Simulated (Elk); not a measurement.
**CdTe: equation of state with LDA**

**The experiment to reproduce.**

“Multiscale insight into the Cd1-xZnxTe vibrational-mechanical properties -- High-pressure experiments and ab initio calculations”, 2023, arxiv:2306.14539 quotes, for a powder of CdTe: bulk modulus 42 ± 2 GPa.

CdTe:

```
Te Cd
1.0
     0.00000    3.20500    3.20500
     3.20500    0.00000    3.20500
     3.20500    3.20500    0.00000
Te Cd
1 1
Direct
  0.75000 0.75000 0.75000
  0.00000 0.00000 0.00000
```

```yaml
Program: Elk 11.2.3 (patched build)
Task: equation of state
Functional: LDA
Potentials_or_basis: APW+lo converged
rgkmax: 10
k_mesh: 7 × 7 × 7
Occupations: fermi-dirac, width 0.05 eV
Spin: no spin polarisation
```

| Property | Result |
| --- | --- |
| Equilibrium volume | 32.92 Å³/atom |
| Bulk modulus | 46 GPa |
| Pressure derivative of the bulk modulus | 5.1 |

Energy against volume, from the lowest point:
```tsv
volume (Å³/atom)	energy (meV/atom)
30.947	19.34
31.605	8.23
32.263	1.93
32.922	0.00
33.580	1.78
34.239	6.99
34.897	15.16
```

All runs of the series together: 19 min on 2 threads of Arm Neoverse V1, with other jobs on the host.

Measured bulk modulus of CdTe: 42 GPa (powder; quoted in “Multiscale insight into the Cd1-xZnxTe vibrational-mechanical properties -- High-pressure experiments and ab initio calculations”, 2023, arxiv:2306.14539). This calculation gives 46 GPa (+10.0 %). The fit is for a static lattice scaled at fixed shape and fixed fractional positions.

Spin-orbit coupling is left out, which matters for the levels of Te.
